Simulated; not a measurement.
## ZnSe: H interstitial

Method: DFT PBE, scalar-relativistic, plane waves, PAW. Settings: 420 eV cutoff, 2×2×2 k-mesh, shifted by half a step, Gaussian smearing of 0.01 eV, collinear spin in charge 0 alone.

Host crystal, relaxed:

```
Zn Se
1.0
     0.00000    2.86588    2.86588
     2.86588    0.00000    2.86588
     2.86588    2.86588    0.00000
Zn Se
1 1
Direct
  0.00000 0.00000 0.00000
  0.75000 0.75000 0.75000
```

Supercell of 32 atoms, rows in host cell vectors: -3 1 1; 1 1 -3; 1 -3 1. Atoms relax at the host's cell from a start displaced at random by 0.06 Å near the defect, so other minima may exist. The cell is small, so energies carry finite-size errors of tenths of an eV. The host's Kohn–Sham gap is 1.15 eV. Atoms are taken from and returned to the elements' standard states. Charged cells are corrected for image charges with the computed static dielectric tensor (mean 10.8) and aligned with the host's potential at far atoms (alignment terms reach 0.06 eV). No band-filling term is added, and the Fermi level counts from the host's valence band top.

Defect: H interstitial set at (0.250, 0.250, 0.250) of the host cell. In charges +1, 0, -1 some atom moved by up to 2.4 Å, so the relaxed defect can differ in kind from the start. Before relaxation its nearest neighbours are 4 Zn at 2.48 Å, 6 Se at 2.87 Å.

```tsv
charge	E_f at the valence band top (eV)	over the neutral state (eV)	moment (μB)	largest move (Å)	atoms near the site
+1	0.43	-1.74	0.00	2.41	1 Se at 1.49 Å, 1 Zn at 2.09 Å
0	2.18	0.00	1.00	0.52	1 Zn at 1.78 Å, 1 Zn at 2.67 Å, 1 Se at 2.68 Å, 2 Zn at 2.69 Å, 2 Se at 2.69 Å
-1	2.84	0.67	0.00	0.69	1 Zn at 1.74 Å, 1 Zn at 1.77 Å
```

Among the charges computed the stable one is +1 at the valence band top and stays so across the gap. Other sites of the defect weren't tried.

Time and hardware: 7 of the runs behind this (inputs of 2 to 33 atoms) took 4.1 s to 6.8 min of wall time each (median 12 s), on 1 to 4 threads of Intel Xeon 6975P-C (Granite Rapids) or Intel Xeon Platinum 8488C (Sapphire Rapids), where recorded. Among them: PBE single point (32 atoms), 12 s on 4 threads; PBE relaxation (3 runs, 33 atoms), 4.1 to 6.8 min each on 4 threads. The times give a sense of scale, and aren't a controlled comparison. Some machines were shared, so the times are rough. The program was a development build.
